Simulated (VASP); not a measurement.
# SnS2 in VASP: a series of runs

Runs on SnS2. Level: PBEsol. Tasks: single point.

All numbers are computed with VASP 6.6.1; they aren't measurements. Logs are shortened: lines on timing, memory, paths and dates and some standing lists are left out, and cuts for length are marked.

### Step 1. The slab as given

The cell holds a slab with vacuum, 3 atoms: a = 3.639 Å, b = 3.639 Å, c = 12.934 Å, α = 90.00°, β = 90.00°, γ = 120.00°.

### Step 2. Single point, PBEsol

INCAR reads:

```
PREC = Accurate
ENCUT = 400
EDIFF = 1E-7
ISMEAR = 0
SIGMA = 0.05
LREAL = F
LASPH = T
NELM = 120
ALGO = Normal
ISIF = 2
LWAVE = F
LCHARG = F
GGA = PS
NBANDS = 24
LVHAR = T
LVACPOTAV = T
IDIPOL = 3
```

KPOINTS reads:

```
regular mesh
0
Gamma
  7 7 1
```

POSCAR reads:

```
SnS2
1.0
    3.6390000000      0.0000000000      0.0000000000
   -1.8195000000      3.1514664400      0.0000000000
    0.0000000000      0.0000000000     12.9340000000
S Sn
2 1
Direct
    0.6666666667      0.3333333333      0.3865780114
    0.3333333333      0.6666666667      0.6134219886
    0.0000000000      0.0000000000      0.5000000000
```

Potentials or basis: VASP PAW PBE potentials, release 64 (S, Sn_d).

The run is started by

```bash
> cat potpaw_PBE.64/S/POTCAR potpaw_PBE.64/Sn_d/POTCAR > POTCAR
> mpirun -np 1 vasp_std > vasp.out
```

OUTCAR:

```text
PREC = Accurate
   ENCUT = 400
   EDIFF = 1E-7
   ISMEAR = 0
   LREAL = F
   LASPH = T
   NELM = 120
   ISIF = 2
   GGA = PS

 Found      8 irreducible k-points:

 Following reciprocal coordinates:
            Coordinates               Weight
  0.000000  0.000000  0.000000      1.000000
  0.142857  0.000000  0.000000      6.000000
  0.285714  0.000000  0.000000      6.000000
  0.428571  0.000000  0.000000      6.000000
  0.142857  0.142857  0.000000      6.000000
  0.285714  0.142857  0.000000     12.000000
   k-points           NKPTS =      8   k-points in BZ     NKDIM =      8   number of bands    NBANDS=     24
   number of dos      NEDOS =    301   number of ions     NIONS =      3
   total plane-waves  NPLWV =  48384
   dimension x,y,z NGX =    24 NGY =   24 NGZ =   84
   dimension x,y,z NGXF=    48 NGYF=   48 NGZF=  168
   ions per type =               2   1
   NGX,Y,Z   is equivalent  to a cutoff of  10.96, 10.96, 10.80 a.u.
   NGXF,Y,Z  is equivalent  to a cutoff of  21.93, 21.93, 21.59 a.u.
 SYSTEM =  unknown system
   PREC   = accura    normal or accurate (medium, high low for compatibility)
   ISTART =      0    job   : 0-new  1-cont  2-samecut
   ICHARG =      2    charge: 1-file 2-atom 10-const
   ISPIN  =      1    spin polarized calculation?
   LNONCOLLINEAR =      F non collinear calculations
   LSORBIT =      F    spin-orbit coupling
   LASPH  =      T    aspherical Exc in radial PAW
   ENCUT  =  400.0 eV  29.40 Ry    5.42 a.u.   5.93  5.93 21.09*2*pi/ulx,y,z
   NELM   =    120;   NELMIN=  2; NELMDL= -5     # of ELM steps
   EDIFF  = 0.1E-06   stopping-criterion for ELM
   LREAL  =      F    real-space projection
   EDIFFG = 0.1E-05   stopping-criterion for IOM
   NSW    =      0    number of steps for IOM
   IBRION =     -1    ionic relax: 0-MD 1-quasi-New 2-CG
   NFREE  =      0    steps in history (QN), initial steepest desc. (CG)
   ISIF   =      2    stress and relaxation
   ISYM   =      2    0-nonsym 1-usesym 2-fastsym
   POTIM  = 0.5000    time-step for ionic-motion
   TEBEG  =    0.0;   TEEND  =   0.0 temperature during run
   PSTRESS=    0.0 pullay stress
   NELECT =      26.0000    total number of electrons
   NUPDOWN=      -1.0000    fix difference up-down
   EMIN   =  10.00;   EMAX   =-10.00  energy-range for DOS
   EFERMI =   0.00;   METHOD = LEGACY
   ISMEAR =     0;   SIGMA  =   0.05  broadening in eV -4-tet -1-fermi 0-gaus
   EFERMI_NEDOS =   21; number of points for ismear=-14 and -15
   IALGO  =     38    algorithm
   IMIX   =      4    mixing-type and parameters
     AMIX     =   0.40;   BMIX     =  1.00
     AMIX_MAG =   1.60;   BMIX_MAG =  1.00
  volume/ion in A,a.u.               =      49.44       333.66
  Fermi-wavevector in a.u.,A,eV,Ry     =   0.916200  1.731366 11.421025  0.839422
  Thomas-Fermi vector in A             =   2.041028
   LORBIT       =      0    0 simple, 1 ext, 2 COOP (PROOUT), +10 PAW based schemes
   GGA     = PS    functional components
   LHFCALC =     F    Hartree Fock is set to
   AEXX    =    0.0000 exact exchange contribution
   IVDW    =     0    specifies the selected vdW correction
   LEPSILON=     F    determine dielectric tensor
   LRPA    =     F    only Hartree local field effects (RPA)
 non-spin polarized calculation
 Gauss-broadening in eV      SIGMA  =   0.05
  energy-cutoff  :      400.00
  volume of cell :      148.33
 maximum number of plane-waves:      2720
 NGX is ok and might be reduce to    24
   NGX = 11   NGY = 11   NGZ = 43

 number of electron      26.0000001 magnetization

 Free energy of the ion-electron system (eV)
  ---------------------------------------------------
  ext. energy  EPLUGINS =         0.00000000
  ---------------------------------------------------
  free energy    TOTEN  =       -14.23933988 eV

  energy without entropy =      -14.23933988  energy(sigma->0) =      -14.23933988

 E-fermi :  -1.3766     XC(G=0):  -5.1463

 val. band max:       -1.6073998153   @ k =   0.1429   0.0000   0.0000
 cond. band min:       0.0490608162   @ k =   0.4286   0.0000   0.0000
 fundamental gap:      1.6564606314
 Fermi energy:        -1.3766094790

 k-point     1 :       0.0000    0.0000    0.0000
  band No.  band energies     occupation
      1     -22.2989      2.00000
      2     -22.2989      2.00000
      3     -22.2535      2.00000
      4     -22.2243      2.00000
      5     -22.2243      2.00000
      6     -15.2174      2.00000
[... 16 lines left out ...]
     23       8.1228      0.00000
     24       9.5216      0.00000

 k-point     2 :       0.1429    0.0000    0.0000
  band No.  band energies     occupation
      1     -22.3126      2.00000
      2     -22.2869      2.00000
      3     -22.2442      2.00000
      4     -22.2319      2.00000
      5     -22.2230      2.00000
      6     -14.9858      2.00000
[... 16 lines left out ...]
     23       8.1867      0.00000
     24       8.7983      0.00000

 k-point     3 :       0.2857    0.0000    0.0000
  band No.  band energies     occupation
      1     -22.3482      2.00000
      2     -22.2687      2.00000
      3     -22.2522      2.00000
      4     -22.2153      2.00000
      5     -22.2108      2.00000
      6     -14.3320      2.00000
[... 16 lines left out ...]
     23       8.9623      0.00000
     24       9.2610      0.00000

 k-point     4 :       0.4286    0.0000    0.0000
  band No.  band energies     occupation
      1     -22.3787      2.00000
      2     -22.2644      2.00000
      3     -22.2638      2.00000
      4     -22.1947      2.00000
      5     -22.1906      2.00000
      6     -13.4847      2.00000
[... 16 lines left out ...]
     23       9.8688      0.00000
     24      10.4478      0.00000

 k-point     5 :       0.1429    0.1429    0.0000
  band No.  band energies     occupation
      1     -22.3310      2.00000
      2     -22.2799      2.00000
      3     -22.2417      2.00000
      4     -22.2326      2.00000
      5     -22.2113      2.00000
      6     -14.5405      2.00000
[... 16 lines left out ...]
     23       8.5728      0.00000
     24       9.1105      0.00000

 k-point     6 :       0.2857    0.1429    0.0000
  band No.  band energies     occupation
      1     -22.3561      2.00000
      2     -22.2778      2.00000
      3     -22.2513      2.00000
      4     -22.2163      2.00000
      5     -22.1922      2.00000
      6     -13.7571      2.00000
[... 16 lines left out ...]
     23       9.4745      0.00000
     24       9.6260      0.00000

 [... further k-points ...]

------------------------ aborting loop because EDIFF is reached ----------------------------------------

 dipolmoment           0.000000      0.000000      0.000000 electrons x Angstroem

  FORCE on cell =-STRESS in cart. coord.  units (eV):
  Direction    XX          YY          ZZ          XY          YZ          ZX
  --------------------------------------------------------------------------------------
  -------------------------------------------------------------------------------------
  Total        0.2502959      0.2502959      0.2881923     -0.0000000      0.0000000      0.0000000
  in kB        2.7035643      2.7035643      3.1129009     -0.0000000      0.0000000      0.0000000
  external PRESSURE =       2.8400099 kB  Pullay stress =       0.0000000 kB

 VOLUME and BASIS-vectors are now :
 -----------------------------------------------------------------------------
  energy-cutoff  :      400.00
  volume of cell :      148.33
      direct lattice vectors                 reciprocal lattice vectors
     3.639000000  0.000000000  0.000000000     0.274800769  0.158656298  0.000000000
    -1.819500000  3.151466440  0.000000000     0.000000000  0.317312597  0.000000000
     0.000000000  0.000000000 12.934000000     0.000000000  0.000000000  0.077315602

 POSITION                                       TOTAL-FORCE (eV/Angst)
 -----------------------------------------------------------------------------------
      1.81950      1.05049      5.00000         0.000000      0.000000     -0.107794
     -0.00000      2.10098      7.93400        -0.000000     -0.000000      0.107794
      0.00000      0.00000      6.46700        -0.000000      0.000000      0.000000
 -----------------------------------------------------------------------------------
    total drift:                                0.000000      0.000000     -0.000000

  FREE ENERGIE OF THE ION-ELECTRON SYSTEM (eV)
  ---------------------------------------------------
  free  energy   TOTEN  =       -14.2393398804 eV

  energy  without entropy=      -14.2393398804  energy(sigma->0) =      -14.23933988
```

Run time: 8.6 s. Hardware: 1 thread of Intel Xeon 6975P-C (Granite Rapids), shared host; peak memory 0.2 GiB.

These settings aren't checked as converged: the numbers below hold their error.

What came out:

- Free energy: -14.2393 eV
- Largest force: 0.108 eV/Å
- Band gap on the k mesh: 1.66 eV, indirect (least direct gap 1.91 eV)

Caveat: the PAW data sets were made with another functional, which shifts forces and pressure a little; spin-orbit coupling is left out, which moves the levels of the heavy elements.

### Step 3. Single point, PBEsol

This run uses another cell than the first one, of 57.09 Å³/atom, 1.155 times its volume.

INCAR reads:

```
PREC = Accurate
ENCUT = 400
EDIFF = 1E-7
ISMEAR = 0
SIGMA = 0.2
LREAL = F
LASPH = T
NELM = 120
ALGO = Normal
ISIF = 2
LWAVE = F
LCHARG = F
LDIPOL = T
IDIPOL = 3
DIPOL = 0.5 0.5 0.500
GGA = PS
NBANDS = 24
LVHAR = T
LVACPOTAV = T
```

KPOINTS is that of step 2.

POSCAR reads:

```
SnS2
1.0
    3.6390000000      0.0000000000      0.0000000000
   -1.8195000000      3.1514664400      0.0000000000
    0.0000000000      0.0000000000     14.9340000000
S Sn
2 1
Direct
    0.6666666667      0.3333333333      0.4017677782
    0.3333333333      0.6666666667      0.5982322218
    0.0000000000      0.0000000000      0.5000000000
```

Potentials or basis: VASP PAW PBE potentials, release 64 (S, Sn_d).

The run is started by

```bash
> cat potpaw_PBE.64/S/POTCAR potpaw_PBE.64/Sn_d/POTCAR > POTCAR
> mpirun -np 1 vasp_std > vasp.out
```

Run time: 11 s. Hardware: 1 thread of Intel Xeon 6975P-C (Granite Rapids), shared host; peak memory 0.23 GiB.

The run converged, but some of its settings lie outside the range that counts as converged, so its numbers aren't taken as properties of the slab.

Results:

| Quantity | Value |
| --- | --- |
| Free energy | -14.2391 eV |
| Largest force | 0.107 eV/Å |
| Band gap on the k mesh | 1.66 eV, indirect (least direct gap 1.91 eV) |
| Ionisation potential of the upper face | 6.73 eV |

Caveat: the PAW data sets were made with another functional, which shifts forces and pressure a little; spin-orbit coupling is left out, which moves the levels of the heavy elements.
